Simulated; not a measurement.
The system is ScGa3.

```
Ga Sc
1.0
     4.09500    0.00000    0.00000
     0.00000    4.09500    0.00000
     0.00000    0.00000    4.09500
Ga Sc
3 1
Direct
  0.50000 0.50000 0.00000
  0.50000 0.00000 0.50000
  0.00000 0.50000 0.50000
  0.00000 0.00000 0.00000
```

| Quantity | Value |
| --- | --- |
| Program | unnamed code |
| Task | relaxation of cell and atoms |
| Functional | PBE |
| Dispersion | D4 |
| Potentials or basis | built-in PAW |
| Cutoff | 420 eV (not typed: the program's choice for these potentials) |
| k mesh | 7 × 7 × 7 |
| Occupations | fermi-dirac, width 0.05 eV |
| Spin | no spin polarisation |

At the start: volume 17.17 Å³/atom.

Task: Where does the relaxation end?

Result: It ends after 5 steps and the volume is 16.50 Å³/atom (-3.9 %); space group Pm-3m (No. 221, to 0.05 Å).

The path:
```
step  energy change (eV)  largest force (eV/Å)  volume (Å³)
   1              0.0000                0.0000        68.67
   2             -0.0218                0.0000        64.94
   3             -0.0256                0.0000        66.10
   4             -0.0257                0.0000        65.99
   5             -0.0248                0.0000        65.99
```

Final structure:
```yaml
crystal:
  lattice:
    - [4.04102, 0.00000, 0.00000]
    - [0.00000, 4.04102, 0.00000]
    - [0.00000, 0.00000, 4.04102]
  atoms:
    - { symbol: Ga, position: [0.50000, 0.50000, 0.00000] }
    - { symbol: Ga, position: [0.50000, 0.00000, 0.50000] }
    - { symbol: Ga, position: [0.00000, 0.50000, 0.50000] }
    - { symbol: Sc, position: [0.00000, 0.00000, 0.00000] }
```

Caveat: the plane-wave basis is chosen anew once the cell has moved, so the energies of steps on either side of that aren't comparable; pairwise dispersion overbinds metals, which lowers pressure and volume.

Cost: a run of the PBE+D4 cell relaxation behind this (4 atoms in its input) took 18 s of wall time on one thread of Intel Xeon at 2.3 GHz, with a peak memory of 0.42 GiB. Command: `dft run input.yaml --threads 1 --pin off --max-ram 3584MiB --backend cpu --events-out ev --progress --plain --runs-dir out`. The host was shared, so the time is rough. The program was a development build.
